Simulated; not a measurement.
## Relaxing zirconium (hcp)

Level of theory: DFT, RPBE, plane waves (420 eV) with PAW, scalar-relativistic. The PAW files were generated under PBE, with cores re-solved for the functional.

k-point mesh 11×11×6, Fermi-Dirac smearing 0.1 eV, no spin polarisation. Cell and atoms relax.

Starting structure:

```
CELL_PARAMETERS angstrom
3.23200 0.00000 0.00000
-1.61600 2.79899 0.00000
0.00000 0.00000 5.14700
ATOMIC_POSITIONS crystal
Zr 0.33333 0.66667 0.25000
Zr 0.66667 0.33333 0.75000
```

Question: The pressure at the start is 2.7 GPa. By how much does the volume change?

Answer: From 23.28 to 23.97 Å³ per atom, 3.0 %. The final cell has a = 3.260 Å, c = 5.210 Å (c/a = 1.598).

Question: How much energy does the relaxation gain?

Answer: 5.9 meV per atom.

Path of the relaxation (the plane waves are chosen anew near the end, which can shift the energy a little):

| step | E − E(final) (meV/atom) | V (Å³/atom) | P (GPa) | max force (eV/Å) |
| --- | --- | --- | --- | --- |
| 0 | 5.91 | 23.281 | 2.75 | 0.000 |
| 1 | 0.08 | 23.965 | 0.03 | 0.000 |
| 2 | 0.08 | 23.973 | 0.00 | 0.000 |
| 3 | 0.00 | 23.973 | 0.00 | 0.000 |

Run time: the RPBE relaxation behind this (2 atoms in its input) took 18 s of wall time on one thread (processor not recorded). The program was a development build.
